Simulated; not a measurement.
**ThSb: pressure against volume**

The task here is to estimate one member of a computed series from the others.

Method: DFT LDA, scalar-relativistic.

## The starting structure

The structure is cubic, space group Fm-3m (No. 225). The conventional cell has a = 6.378 Å, b = 6.378 Å, c = 6.378 Å, α = 90.00°, β = 90.00°, γ = 90.00°. Th (site symmetry m-3m) has 6 Sb at 3.19 Å as nearest neighbours. Sb (site symmetry m-3m) has 6 Th at 3.19 Å as nearest neighbours.

Coordinates:

```xyz
2
Lattice="0.0000 3.1892 3.1892 3.1892 0.0000 3.1892 3.1892 3.1892 0.0000" Properties=species:S:1:pos:R:3 pbc="T T T"
Th    3.1892    3.1892    3.1892
Sb    0.0000    0.0000    0.0000
```

Structure from a Materials Project entry, not relaxed further.

Atoms are numbered in the order of the input: Th1, Sb2.

The first run:

File input.yaml:

```yaml
crystal:
  lattice:
    - [0.0, 3.1460771566, 3.1460771566]
    - [3.1460771566, 0.0, 3.1460771566]
    - [3.1460771566, 3.1460771566, 0.0]
  atoms:
    - { symbol: Th, position: [0.5, 0.5, 0.5] }
    - { symbol: Sb, position: [0.0, 0.0, 0.0] }
kpoints:
  mp_grid: { grid: [10, 10, 10] }
scf:
  occupations: { method: fermi_dirac, width: 0.03 }
hamiltonian:
  xc: lda
  pseudopotentials: { kind: all_electron, lapw: { basis_error: 0.001 } }
output:
  forces: true
  stress: true
  eigenvalues: true
```

Steps of the session up to this table: Volume × 0.96, LAPW; Volume × 0.96, PAW; Volume × 0.96, crystal datasets; Volume × 0.98, LAPW; Volume × 0.98, PAW; Volume × 1.02, LAPW; Volume × 1.02, PAW; Volume × 1.04, LAPW; Volume × 1.04, PAW; Volume × 1.04, crystal datasets.

One of the session's tables, all rows but one given; the rest of the session is left out.

It belongs to the step «The equation of state». 

```
          method  volume (Å³/atom)  pressure (GPa)
            LAPW            31.139           -1.40
            LAPW            31.788           -3.07
            LAPW            32.437           -4.55
            LAPW            33.085           -5.88
            LAPW            33.734           -7.06
             PAW            31.139           -1.46
             PAW            31.788           -3.12
             PAW            32.437               ?
             PAW            33.085           -5.92
             PAW            33.734           -7.10
crystal datasets            31.139           -1.41
crystal datasets            32.437           -4.56
crystal datasets            33.734           -7.06
```

**Question.** Estimate the row for PAW, 32.437.

As computed: pressure (GPa): -4.60. In the column «pressure (GPa)» it lies between LAPW, 33.085 (-5.88) and crystal datasets, 32.437 (-4.56).

Caveats from the session: Warnings in the runs' records: gradients without spin orbit, crystal datasets made.

Cost: 13 timed runs behind this (inputs of 2 atoms) took 3.5 to 15 s of wall time each (median 7.9 s), on one thread (processor not recorded). The program was a development build.
